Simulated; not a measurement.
# MoSe2: the cost of one run

Method: DFT PBE with spin–orbit coupling, plane waves, PAW.

2 further runs of the same task are left out: 1 that didn't finish, 1 set aside as unsound or not needed. Runs told in other sessions of the task aren't counted.

**1. The structure to begin with**

It takes space group R3m (No. 160, trigonal). The conventional cell has a = 3.292 Å, b = 3.292 Å, c = 19.393 Å, α = 90.00°, β = 90.00°, γ = 120.00°. Around Mo (site symmetry 3m) lie 6 Se at 2.53 Å. Se (site symmetry 3m) is surrounded by 3 Mo at 2.53 Å.

Coordinates:

```cif
data_structure
_symmetry_space_group_name_H-M 'R3m:H'
_symmetry_Int_Tables_number 160
_cell_length_a 3.2919
_cell_length_b 3.2919
_cell_length_c 19.3932
_cell_angle_alpha 90.000
_cell_angle_beta 90.000
_cell_angle_gamma 120.000
_cell_volume 182.00
loop_
_atom_site_label
_atom_site_type_symbol
_atom_site_symmetry_multiplicity
_atom_site_Wyckoff_symbol
_atom_site_fract_x
_atom_site_fract_y
_atom_site_fract_z
_atom_site_occupancy
Mo1 Mo 3 a 0.00000 0.00000 0.33316 1
Se1 Se 3 a 0.66667 0.33333 0.08606 1
Se2 Se 3 a 0.33333 0.66667 0.24701 1
```

Origin of the cell: volume kept, shape and atoms relaxed. An earlier run on this cell at PBE, without spin–orbit coupling gave 2.76 GPa at 20.222 Å³/atom (12×12×12 mesh), gap on the mesh 0.89 eV, no moment left.

**2. Spin-orbit coupling: topological invariants**

input.yaml reads:

```yaml
crystal:
  lattice:
    - [1.6459478239, 0.9502884192, 6.464412367]
    - [-1.6459478239, 0.9502884192, 6.464412367]
    - [0.0, -1.9005768384, 6.464412367]
  atoms:
    - { symbol: Mo, position: [0.6668375762, 0.6668375762, 0.6668375762] }
    - { symbol: Se, position: [0.2472727986, 0.2472727986, 0.2472727986] }
    - { symbol: Se, position: [0.4196562919, 0.4196562919, 0.4196562919] }
basis:
  ecutwfc: 420
  ecutrho_ratio: 4
kpoints:
  mp_grid: { grid: [6, 6, 6] }
hamiltonian:
  xc: pbe
scf:
  occupations: { method: gaussian, width: 0.05 }
output:
  forces: true
  stress: true
  eigenvalues: true
  populations: true
  topological_invariants: true
magnetization:
  noncollinear: true
  spin_orbit: true
```

The run is started by

```console
dft run input.yaml --threads 4 --pin off --max-ram 9216MiB --backend cpu --events-out ev --progress --plain --runs-dir out
```

What time and memory should one allow on 4 threads of AMD EPYC (Zen 3), shared host?

About 3.5 min, with a peak of 0.93 GiB.
